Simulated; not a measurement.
SrNbO3:

```
Nb Sr O
1.0
     4.06969    0.00000    0.00000
     0.00000    4.06969    0.00000
     0.00000    0.00000    4.06969
Nb Sr O
1 1 3
Direct
  0.00000 0.00000 0.00000
  0.50000 0.50000 0.50000
  0.50000 0.00000 0.00000
  0.00000 0.00000 0.50000
  0.00000 0.50000 0.00000
```

The cell comes from a database or a generator and needn't be the stable form of this composition.

```yaml
Program: an electronic-structure code
Task: relaxation of cell and atoms
Functional: r2SCAN
Potentials_or_basis: built-in PAW
Cutoff: "500 eV (not typed: the program's choice for these potentials)"
k_mesh: 7 × 7 × 7
Occupations: fermi-dirac, width 0.05 eV
Spin: no spin polarisation
```

At the start: volume 13.48 Å³/atom.

Question: Where does the relaxation end?

Answer: It ends after 5 steps and the volume is 13.15 Å³/atom (-2.4 %); space group Pm-3m (No. 221, to 0.05 Å).

Step by step:
| step | energy change (eV) | largest force (eV/Å) | volume (Å³) |
| --- | --- | --- | --- |
| 1 | 0.0000 | 0.0000 | 67.40 |
| 2 | -0.0219 | 0.0000 | 65.29 |
| 3 | -0.0238 | 0.0000 | 65.79 |
| 4 | -0.0238 | 0.0000 | 65.77 |
| 5 | -0.0230 | 0.0000 | 65.77 |

Final structure:
```yaml
crystal:
  lattice:
    - [4.03648, 0.00000, 0.00000]
    - [0.00000, 4.03648, 0.00000]
    - [0.00000, 0.00000, 4.03648]
  atoms:
    - { symbol: Nb, position: [0.00000, 0.00000, 0.00000] }
    - { symbol: Sr, position: [0.50000, 0.50000, 0.50000] }
    - { symbol: O, position: [0.50000, 0.00000, 0.00000] }
    - { symbol: O, position: [0.00000, 0.00000, 0.50000] }
    - { symbol: O, position: [0.00000, 0.50000, 0.00000] }
```

Caveat: the plane-wave basis is chosen anew once the cell has moved, so the energies of steps on either side of that aren't comparable; an odd number of electrons without spin polarisation forces a metal; a magnetic or distorted state may lie lower; the PAW data sets come from PBE, with cores solved anew for the run's functional, which leaves a small shift of forces and pressure.

A run of the r2SCAN cell relaxation behind this (5 atoms in its input) took 24 s of wall time on one thread of Intel Xeon at 2.3 GHz, with a peak memory of 0.53 GiB. Command: `dft run input.yaml --threads 1 --pin off --max-ram 3584MiB --backend cpu --events-out ev --progress --plain --runs-dir out`. The host was shared with other jobs. The program was a development build.
